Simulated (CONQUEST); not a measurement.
HfS2 under changes of volume

One of the cells (23.157 Å³/atom); the others are scaled copies at fixed shape and fractional positions:

```
Hf S
1.0
     3.63966    0.00000    0.00000
     0.00000    6.05556    0.00000
     0.00000    0.00000    6.30408
Hf S
2 4
Direct
  0.00000 0.00000 0.00000
  0.50000 0.00000 0.50000
  0.00000 0.23605 0.66667
  0.50000 0.23605 0.16667
  0.00000 0.76395 0.33333
  0.50000 0.76395 0.83333
```

The cell is a database's computed one.

* Program: CONQUEST 1.3
* Functional: PBE
* Potentials or basis: PseudoDojo NC PBE, SZ, grid of 36 × 60 × 60 points
* k mesh: 7 × 5 × 4
* Occupations: fermi-dirac, width 0.05 eV
* Spin: no spin polarisation

```tsv
volume (Å³/atom)	energy over the lowest point (meV/atom)	pressure (GPa)	largest force (eV/Å)
21.768	73.80	11.3	1.395
22.231	45.10	8.5	1.058
22.694	?	?	?
23.157	10.19	3.7	0.449
23.620	2.33	1.8	0.185
24.084	0.00	-0.1	0.060
24.547	2.87	-1.8	0.295
```

What does the run at 22.694 Å³/atom give?

Energy over the lowest point 24.14 meV/atom; pressure 6.0 GPa; largest force 0.738 eV/Å.

Worked out: A Birch-Murnaghan fit of order 3 (a polynomial in V^(-2/3)) to the other rows has its minimum at 24.05 Å³/atom with B0 = V·E''(V) = 91 GPa and B' = 4.5 at fixed shape and positions, which overstates the stiffness. It gives 24.19 meV/atom at 22.694 Å³/atom, against the run's 24.14, and -dE/dV = 6.0 GPa, against 6.0.

Energies are extrapolated to zero smearing.

Caveats: the atomic basis is small; this functional lacks dispersion, which binds the layers, so the pressure and a relaxed spacing across them are unreliable; the basis of atomic orbitals isn't converged, which shifts pressures, moduli and gaps; forces of over 1 eV/Å show positions far from the minimum, so gaps and moduli don't describe the material at rest (some runs).

Cost: 7 timed runs behind this (PBE equation of state) needed 22 to 29 s of wall time each (median 26 s), on one thread of Intel Xeon Platinum 8375C (Ice Lake). Launch command: `Conquest`. The hosts were shared with other jobs, which can slow a run.
